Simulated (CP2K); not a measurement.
# CaF2 under changes of volume

One of the cells (14.167 Å³/atom); the others are scaled copies at fixed shape and fractional positions:

```
CELL_PARAMETERS angstrom
3.74957 0.00000 0.00000
0.00000 3.74957 0.00000
0.00000 0.00000 3.02289
ATOMIC_POSITIONS crystal
Ca 0.00000 0.00000 0.50000
F 0.50000 0.00000 0.00000
F 0.00000 0.50000 0.00000
```

The cell comes from a database or a generator and needn't be the stable form of this composition.

- Program: CP2K 2026.2
- Functional: PBE
- Potentials or basis: POTENTIAL_UZH Ca GTH-PBE-q10, F GTH-PBE-q7; TZVP-MOLOPT-PBE-GTH basis
- Density cutoff: 10204 eV
- k mesh: 7 × 7 × 9
- Occupations: fermi-dirac, width 0.05 eV
- Spin: no spin polarisation

```tsv
volume (Å³/atom)	energy over the lowest point (meV/atom)	pressure (GPa)	gap on the mesh (eV)
13.317	17.90	6.2	5.17
13.600	8.71	4.2	5.17
13.883	2.89	2.4	5.17
14.167	0.09	0.8	5.17
14.450	0.00	-0.7	5.17
14.733	?	?	?
15.017	6.85	-3.1	5.15
```

Problem. What does the run at 14.733 Å³/atom give?

Solution. Energy over the lowest point 2.33 meV/atom; pressure -2.0 GPa; gap on the mesh 5.16 eV.

Worked out: A Birch-Murnaghan fit of order 3 (a polynomial in V^(-2/3)) to the other rows has its minimum at 14.32 Å³/atom with B0 = V·E''(V) = 73 GPa and B' = 4.6 at fixed shape and positions, which overstates the stiffness. It gives 2.33 meV/atom at 14.733 Å³/atom, against the run's 2.33, and -dE/dV = -2.0 GPa, against -2.0. A parabola through the other rows of the gap, of slope -0.387 eV per unit of ln V there, gives 5.16 eV, against the run's 5.16.

Energies are extrapolated to zero smearing.

Caveats: an odd mesh through Γ misses points on the zone boundary, where band edges often lie; the basis of atomic orbitals isn't converged, which shifts pressures, moduli and gaps.

Run times: 7 timed runs behind this (PBE single point; inputs of 3 atoms) took 22 to 24 s of wall time each (median 23 s), on one thread of Arm Neoverse V2. Launch command: `OMP_NUM_THREADS=1 cp2k.psmp -i caf2_eos.inp -o caf2_eos.out`. The hosts were shared with other jobs, which can slow a run.
